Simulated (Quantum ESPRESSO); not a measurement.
Crystal: P.

```xyz
4
Lattice="1.6477 -5.4650 0.0000 1.6477 5.4650 0.0000 0.0000 0.0000 4.5436" Properties=species:S:1:pos:R:3 pbc="T T T"
P     1.6477   -4.4173    2.6754
P     1.6477    4.4173    1.8683
P     1.6477   -1.0477    0.4035
P     1.6477    1.0477    4.1401
```

Base run:

* Program: Quantum ESPRESSO 7.5
* Functional: PBE0
* Potentials or basis: SG15 PBE 1.2
* Cutoff: 599 eV
* Density cutoff: 2395 eV
* k mesh: 6 × 6 × 4
* Occupations: fermi-dirac, width 0.05 eV
* Spin: no spin polarisation

Its results: band gap on the k mesh 1.32 eV, direct.

Task: The run is repeated on the same cell with these changes: functional from PBE0 to PBEsol; q mesh for exact exchange from 6 × 6 × 4 to none. What comes out?

Result: Band gap on the k mesh none (metal or under the smearing width).

A k mesh can miss the band edges.

Timing: of two timed runs behind this (inputs of 4 atoms), the shorter took 33 s of wall time and the longer 81 min, on 4 MPI ranks of Intel Xeon at 2.5 GHz (Skylake/Cascade Lake). The hosts were shared with other jobs.
